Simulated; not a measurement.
## SrN₂

Computed with an electronic-structure code (plane waves, PAW, 420 eV cutoff): PBE, scalar-relativistic, no spin polarisation, Γ-centred 12×12×12 mesh, 0.05 eV Gaussian smearing; PAW files: the program's generated set soft_2.

```cif
data_structure
_symmetry_space_group_name_H-M 'P 1'
_symmetry_Int_Tables_number 1
_cell_length_a 4.1564
_cell_length_b 4.1564
_cell_length_c 4.1564
_cell_angle_alpha 124.899
_cell_angle_beta 124.899
_cell_angle_gamma 81.706
_cell_volume 46.48
loop_
_atom_site_label
_atom_site_type_symbol
_atom_site_fract_x
_atom_site_fract_y
_atom_site_fract_z
_atom_site_occupancy
Sr1 Sr 0.00000 0.00000 0.00000 1
N1 N 0.40062 0.40062 0.00000 1
N2 N 0.59938 0.59938 0.00000 1
```

The chain of runs began from a cell as deposited in COD, expanded in volume.

The cell above was scaled in volume, and shape and atoms were relaxed at each volume within its symmetry. Energies are counted from the cell above.

The cell is relaxed to zero pressure at this level.

```csv
V (Å³/atom),ΔE (meV/atom),P from the stress (GPa)
14.873,5.52,2.95
15.182,1.34,1.38
15.492,0.00,0.00
15.802,1.21,-1.25
16.112,4.67,-2.34
```

Question: Do the energies and the pressures agree? Compare −ΔE/ΔV between neighbouring points (1 meV/Å³ = 0.1602 GPa) with the mean of their pressures.

Answer: 
| interval (Å³/atom) | −ΔE/ΔV (GPa) | mean P (GPa) |
| --- | --- | --- |
| 14.87 to 15.18 | 2.2 | 2.2 |
| 15.18 to 15.49 | 0.7 | 0.7 |
| 15.49 to 15.80 | -0.6 | -0.6 |
| 15.80 to 16.11 | -1.8 | -1.8 |
They differ by 0.01 GPa at most.

Question: What do the two routes give for V0, B0 and B0′?

Answer: A third-order Birch–Murnaghan fit of the energies: V0 = 15.49 Å³/atom, B0 = 65 GPa, B0′ = 4.7. A polynomial of P in ln V, with B = −dP/d ln V at P = 0: V0 = 15.49 Å³/atom, B0 = 66 GPa, B0′ = 4.8.

B0·V0 = 65.4 GPa × 15.49 Å³ = 6.33 eV/atom sets the scale: near the minimum ΔE ≈ ½ B0 V0 x², with x = V/V0 − 1, and a pressure of 0.7 GPa squeezes the volume by about 1 %. At the ends of the curve: x = −4.0 % predicts 5.1 meV/atom and the run gives 5.5; x = +4.0 % predicts 5.0 meV/atom and the run gives 4.7. The curve is steeper than the parabola on the compressed side and flatter on the expanded side: the bulk modulus rises with pressure. The run is a metal.

The agreement between energies and stresses shows that the equation of state is internally consistent, and the two fits describe the same moderately stiff solid. The short N–N separation in the relaxed cell fits a diazenide, Sr²⁺ with N₂²⁻, rather than separate nitride ions. Compression is therefore probably taken up mainly by the softer Sr–N₂ contacts and by packing of the dumbbells, while the multiple N–N bond changes little. The stiffening under pressure follows from short-range overlap repulsion, which grows faster on contraction than the electrostatic attraction.

The metallic result also fits this picture. Two electrons occupy the degenerate N–N π* pair, leaving the π* bands partly filled once the dumbbells interact, so ionic charge balance does not by itself open a gap. The same half-filling gives an isolated N₂²⁻ unit a triplet ground state, as in O₂, so the calculation cannot tell whether the bands stay non-magnetic or whether local moments would form.

Wall times with 3 atoms in the input, where recorded: PBE fixed-volume relaxation (4 runs), 13 to 15 s each; PBE single point, 20 s. They ran on 2 threads of Arm Neoverse V2. Launch command: `dft run input.yaml --threads 2 --pin off --max-ram 2662MiB --backend cpu --events-out ev --progress --plain --runs-dir out`. The times give a sense of scale, and aren't a controlled comparison. The hosts were shared, and the program was a development build.
